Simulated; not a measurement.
## Ta under compression and expansion

Space group Fm-3m (No. 225). a = 4.172 Å, b = 4.172 Å, c = 4.172 Å, α = 90.00°, β = 90.00°, γ = 90.00°
```
atom  site  symmetry       x       y       z
  Ta    4a      m-3m  0.0000  0.0000  0.0000
```

The runs use the primitive cell with vectors (0.000, 2.086, 2.086), (2.086, 0.000, 2.086), (2.086, 2.086, 0.000) Å, to which the k mesh refers.

Structure from Materials Project entry mp-6986 (possibly hypothetical), not relaxed further.

Spin polarisation is left out, and whether a magnetic state lies lower isn't shown here.

No spin–orbit coupling, which matters for the heavy atoms here.

All numbers are computed: DFT, r2SCAN, all-electron LAPW, scalar-relativistic; DFT, r2SCAN, PAW with the program's default frozen-core files, scalar-relativistic.

For LAPW: a Γ-centred 14×14×14 k mesh, Fermi–Dirac smearing of 0.08 eV, basis error target 0.5 meV/atom, no spin polarisation. PAW takes a cutoff of 500 eV at this cell (files made with PBE, cores remade for this functional). The runs share mesh, smearing and spin set-up. Plane-wave (PAW) pressures include the program's estimate of the Pulay term.

The cell above is scaled evenly, with fractional coordinates and shape held.

```tsv
V/V(cell)	V (Å³/atom)	P, LAPW (GPa)	P, PAW (GPa)	free energy over the lowest listed, PAW (meV/atom)
0.9500	17.244	17.34	17.56	71.4
0.9750	17.698	10.97	11.12	31.0
1.0000	18.152	5.29	5.36	7.8
1.0250	18.605	0.20	0.22	0.0
1.0500	19.059	?	?	?
```

Problem. Fill in the row V/V(cell) = 1.0500.

Solution. P, LAPW (GPa) = -4.34, P, PAW (GPa) = -4.37, free energy over the lowest listed, PAW (meV/atom) = 6.0.

Problem. What do Birch–Murnaghan fits to the pressures give?

Solution. LAPW: V0 = 18.62 Å³/atom, B0 = 196 GPa, B0′ = 3.6; PAW: V0 = 18.63 Å³/atom, B0 = 198 GPa, B0′ = 3.6.

PAW's V0 lies 0.01 % from the all-electron value and its B0 1.0 %. Symmetry fixes shape and coordinates here, so this is the relaxed modulus.

Time and hardware: 10 timed runs behind this took 5.1 to 21 s of wall time each (median 18 s), on one thread (processor not recorded). Launch command: `dft run input.yaml --threads 1 --pin off --max-ram 2048MiB --backend cpu --events-out ev --progress --plain --runs-dir out`. The program was a development build.
